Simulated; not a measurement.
## B on a Ti site in BaTiO3

Computed with a plane-wave PAW code (scalar-relativistic, PAW set soft_2): PBE, collinear spin, 420 eV cutoff, k-mesh 2×2×2 shifted by half a step.

The relaxed host crystal (Kohn–Sham gap 2.39 eV):

```cif
data_structure
_symmetry_space_group_name_H-M 'P 1'
_symmetry_Int_Tables_number 1
_cell_length_a 3.9725
_cell_length_b 4.1054
_cell_length_c 4.1054
_cell_angle_alpha 89.508
_cell_angle_beta 90.000
_cell_angle_gamma 90.000
_cell_volume 66.95
loop_
_atom_site_label
_atom_site_type_symbol
_atom_site_fract_x
_atom_site_fract_y
_atom_site_fract_z
_atom_site_occupancy
Ba1 Ba 0.00000 0.00828 0.00828 1
Ti1 Ti 0.50000 0.52446 0.52446 1
O1 O 0.50000 0.97317 0.48994 1
O2 O 0.50000 0.48994 0.97317 1
O3 O 0.00000 0.48406 0.48406 1
```

Supercell of 30 atoms, rows of the matrix [[1,-1,-1],[-1,-1,-1],[0,1,-2]] times the cell vectors; B on a Ti site at (0.500, 0.524, 0.524) in fractions of the cell above. Atoms are relaxed at the host's cell. The cell loses 1 of its 6 Ti, so this is a heavily doped crystal.

Nearest atoms to the B atom: in the perfect crystal O 1.85 Å, O 1.85 Å, O 2.00 Å, O 2.00 Å; relaxed O 1.30 Å, O 1.30 Å, O 2.34 Å, O 2.34 Å.

The largest move of an atom from its ideal place is 0.9 Å, so the cell rearranged and didn't merely relax.

| charge | moment of the cell (μB) | moment on B (μB) | gap of the cell on the mesh (eV) | carriers |
| --- | --- | --- | --- | --- |
| 0 | 0.51 | 0.00 | 0.00 | in a band of the host or near its edge |

On this mesh the host's own supercell has a gap of 2.59 eV.

At charge 0 a carrier lies in a band of the host or at its edge (levels aligned by the semicore states), so it isn't shown to be bound to the defect (semilocal functionals spread carriers too far and can miss a bound one), and no level is taken from that state.

No formation energy is given, since the neutral cell holds a carrier in a band.

Caveats: semilocal functionals make gaps too small, which shifts levels too; small supercell, so energies and levels can be off by tenths of an eV; the atoms kept the symmetry of the start, so a distorted state could lie lower.

Time and hardware: 5 of the runs behind this took 5.1 s to 3.8 min of wall time each (median 18 s), on 8 threads of Arm Neoverse V1. Of these: PBE single point (30 atoms), 5.6 s; PBE cell relaxation (5 atoms), 18 s; PBE phonon run, 30 s; PBE relaxation (30 atoms), 3.8 min. Launch command: `dft run input.yaml --threads 8 --pin off --max-ram 16384MiB --backend cpu --events-out ev --progress --plain --runs-dir out`. This isn't a like-for-like benchmark. The machines were shared with other jobs. The program was a development build.
